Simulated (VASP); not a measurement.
LaP under changes of volume

One of the cells (26.177 Å³/atom); the others are scaled copies at fixed shape and fractional positions:

```
La P
1.0
     0.00000    2.96920    2.96920
     2.96920    0.00000    2.96920
     2.96920    2.96920    0.00000
La P
1 1
Direct
  0.00000 0.00000 0.00000
  0.50000 0.50000 0.50000
```

```yaml
Program: VASP 6.6.1
Functional: LDA
Potentials_or_basis: VASP PAW LDA potentials, release 64 (La, P)
Cutoff: 520 eV
k_mesh: 8 × 8 × 8
Occupations: fermi-dirac, width 0.05 eV
Spin: no spin polarisation
```

| volume (Å³/atom) | energy over the lowest point (meV/atom) | pressure (GPa) |
| --- | --- | --- |
| 25.130 | 11.25 | 3.6 |
| 25.653 | ? | ? |
| 26.177 | 0.00 | 0.0 |
| 26.700 | 2.52 | -1.6 |
| 27.224 | 9.79 | -2.9 |

**Question.** What does the run at 25.653 Å³/atom give?

**Answer.** Energy over the lowest point 2.71 meV/atom; pressure 1.7 GPa.

Worked out: A Birch-Murnaghan fit of order 2 (a polynomial in V^(-2/3)) to the other rows has its minimum at 26.18 Å³/atom with B0 = V·E''(V) = 80 GPa. It gives 2.73 meV/atom at 25.653 Å³/atom, against the run's 2.71, and -dE/dV = 1.7 GPa, against 1.7.

Energies are extrapolated to zero smearing.

Timing: 5 timed runs behind this (LDA equation of state; inputs of 2 atoms) needed 16 to 17 s of wall time each (median 17 s), on one MPI rank of Intel Xeon Platinum 8488C (Sapphire Rapids). Launch command: `mpirun -np 1 vasp_std > vasp.out`. The hosts were shared with other jobs, which can slow a run.
